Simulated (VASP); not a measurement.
**HfS2: relaxation of cell and atoms with PBE**

HfS2:

```
Hf S
1.0
     3.63966    0.00000    0.00000
    -1.81983    3.15204    0.00000
     0.00000    0.00000    6.05556
Hf S
1 2
Direct
  0.00000 0.00000 0.00000
  0.33333 0.66667 0.23605
  0.66667 0.33333 0.76395
```

The cell is a database's computed one.

```json
{
  "Program": "VASP 6.6.1",
  "Task": "relaxation of cell and atoms",
  "Functional": "PBE",
  "Potentials or basis": "VASP PAW PBE potentials, release 64 (Hf_pv, S)",
  "Cutoff": "600 eV",
  "k mesh": "8 × 8 × 5",
  "Occupations": "fermi-dirac, width 0.05 eV",
  "Spin": "no spin polarisation",
  "Further INCAR settings": "ALGO = Fast; EDIFF = 1e-06; IBRION = 2; EDIFFG = -0.01; NSW = 60; ISIF = 3"
}
```

```json
{
  "Relaxed volume": "25.36 Å³/atom",
  "Relaxed cell": "a = 3.645 Å, b = 3.645 Å, c = 6.612 Å, α = 90.00°, β = 90.00°, γ = 120.00°",
  "Space group after relaxing (to 0.05 Å)": "P-3m1 (No. 164)",
  "Energy gained by relaxing": "6.5 meV/atom",
  "Ionic steps": "26",
  "Pressure after relaxing": "0.0 GPa",
  "Largest force after relaxing": "0.006 eV/Å",
  "Band gap on the k mesh": "1.26 eV, indirect (least direct gap 2.05 eV)"
}
```

Forces on the atoms (eV/Å):
```
Hf   0.000  0.000  0.000
S    0.000  0.000 -0.006
S    0.000  0.000  0.006
```

The path:
```csv
step,energy change (eV),largest force (eV/Å),pressure (GPa),volume (Å³)
1,0.0000,0.1483,1.33,69.47
2,0.0012,0.2944,-1.54,71.42
3,-0.0046,0.0604,-0.08,70.38
4,-0.0061,0.0775,0.01,70.45
5,-0.0073,0.1013,0.13,70.56
6,-0.0075,0.1118,0.19,70.60
7,-0.0087,0.1044,0.16,70.88
8,-0.0120,0.0817,0.07,71.71
9,-0.0165,0.0336,-0.03,73.37
10,-0.0178,0.0121,-0.02,74.15
11,-0.0190,0.0383,-0.07,75.72
12,-0.0183,0.0057,0.08,74.62
13,-0.0187,0.0200,0.14,75.17
14,-0.0189,0.0291,0.08,75.45
15,-0.0189,0.0315,0.08,75.55
16,-0.0183,0.1259,-0.59,76.62
17,-0.0192,0.0251,-0.18,75.95
18,-0.0193,0.0318,0.08,76.10
19,-0.0194,0.0265,-0.03,76.03
20,-0.0194,0.0266,-0.04,76.03
21,-0.0194,0.0260,-0.07,76.01
22,-0.0194,0.0309,-0.04,76.02
23,-0.0194,0.0302,-0.03,76.03
24,-0.0194,0.0108,0.14,75.95
25,-0.0195,0.0079,0.06,75.98
26,-0.0195,0.0062,0.02,76.09
```

Final structure:
```xyz
3
Lattice="3.6451 0.0000 0.0000 -1.8226 3.1568 0.0000 0.0000 0.0000 6.6123" Properties=species:S:1:pos:R:3 pbc="T T T"
Hf    0.0000    0.0000    0.0000
S     0.0000    2.1045    1.4438
S     1.8226    1.0523    5.1685
```

Levels at points of the mesh, in eV from the valence-band top:
```
           k point  band 7  band 8  band 9  band 10  band 11  band 12  band 13  band 14  band 15
(0.00, 0.00, 0.00)   -2.60   -2.60   -0.38     0.00     0.00     2.08     2.08     2.71     5.33
(0.50, 0.00, 0.00)   -2.88   -2.36   -2.27    -1.47    -1.09     1.35     4.10     4.14     6.37
```

Wall time 11 min on 1 thread of Intel(R) Xeon(R) Platinum 8488C (Sapphire Rapids) (shared host), peak memory 0.23 GiB.

Caveat: spin-orbit coupling is left out, which moves the levels of the heavy elements; an odd mesh through Γ misses points on the zone boundary, where band edges often lie; this functional lacks dispersion, which binds the layers, so the pressure and a relaxed spacing across them are unreliable. As with any semilocal functional, this PBE gap is likely too small.
